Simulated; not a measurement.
Density of states of BaFeO3 (Pm-3m, a = 3.939 Å, b = 3.939 Å, c = 3.939 Å, α = 90.00°, β = 90.00°, γ = 90.00°), in states per eV and primitive cell, averaged over bins of 0.4 eV. All numbers below come from DFT r2SCAN, scalar-relativistic, plane waves, PAW.

Plane waves to 500 eV, a k mesh through Γ of 10×10×10 on the computed 5-atom cell and Gaussian smearing (0.10 eV); collinear spin from starting moments 0 3.62 0.15 0.15 0.15 μB.

The cell is relaxed at this level. The states (both spins) are summed by tetrahedra on a 15×15×15 mesh at the self-consistent density. Energies are bin centres; the table starts no lower than −8 eV and ends at 6 eV, or lower where the solved bands end.

It is a metal at this level.

```csv
E − E_F (eV),total,O 2p down,O 2p up,Fe 3d down,Fe 3d up,Ba 5p up,O 2s up
-6.55,2.26,0.04,0.86,0.00,1.23,0.01,0.01
-6.15,1.52,0.21,0.52,0.01,0.65,0.01,0.02
-5.75,2.86,0.59,0.69,0.08,1.25,0.04,0.02
-5.35,5.98,0.60,0.97,0.13,3.93,0.19,0.02
-4.95,2.81,0.42,0.52,0.18,1.57,0.03,0.02
-4.55,2.45,1.11,0.45,0.59,0.20,0.01,0.01
-4.15,3.83,2.24,0.82,0.38,0.16,0.01,0.01
-3.75,1.82,1.17,0.29,0.19,0.04,0.00,0.00
-3.35,0.82,0.47,0.04,0.14,0.09,0.00,0.01
-2.95,2.99,1.57,0.30,0.57,0.27,0.01,0.03
-2.55,3.32,1.33,1.12,0.38,0.24,0.02,0.03
-2.15,4.52,0.97,2.58,0.15,0.50,0.05,0.03
-1.75,6.36,1.07,4.27,0.08,0.56,0.12,0.03
-1.35,6.85,2.83,3.13,0.15,0.36,0.10,0.02
-0.95,4.38,2.12,1.83,0.10,0.13,0.03,0.01
-0.55,1.73,1.13,0.42,0.01,0.11,0.00,0.01
-0.15,0.56,0.00,0.38,0.00,0.14,0.00,0.02
0.25,0.84,0.02,0.36,0.28,0.14,0.00,0.01
0.65,1.35,0.13,0.35,0.69,0.14,0.00,0.01
1.05,2.19,0.31,0.34,1.33,0.14,0.00,0.01
1.45,4.64,0.91,0.34,3.12,0.14,0.00,0.00
1.85,2.52,0.46,0.29,1.56,0.11,0.00,0.00
2.25,0.51,0.12,0.00,0.35,0.00,0.00,0.00
2.65,0.52,0.15,0.00,0.34,0.00,0.00,0.00
3.05,0.60,0.19,0.00,0.37,0.00,0.00,0.00
3.45,0.55,0.20,0.00,0.32,0.00,0.00,0.00
3.85,0.53,0.21,0.00,0.30,0.00,0.00,0.00
4.25,0.52,0.23,0.00,0.28,0.00,0.00,0.00
4.65,0.19,0.09,0.00,0.10,0.00,0.00,0.00
5.05,0.00,0.00,0.00,0.00,0.00,0.00,0.00
5.45,0.04,0.00,0.00,0.00,0.00,0.00,0.00
```

The columns after the total are the main Löwdin projections on the occupied valence shells of the potentials; 6 others are left out. The rest of the total lies in those, in shells that are empty in the free atom, which aren't projected, and between the atoms.

The state reached may not be the lowest one. Spin-orbit coupling is left out, which matters for the bands of heavy elements. The cell holds one magnetic atom, so it can only be ferromagnetic; an antiferromagnetic order may lie lower.

Only this magnetic start was tried.

Symmetry holds off the tilts and polar distortions that many cubic perovskites undergo.

Cost: 1 run of about 1.5 core-minutes, on Arm Neoverse V2 (shared hosts).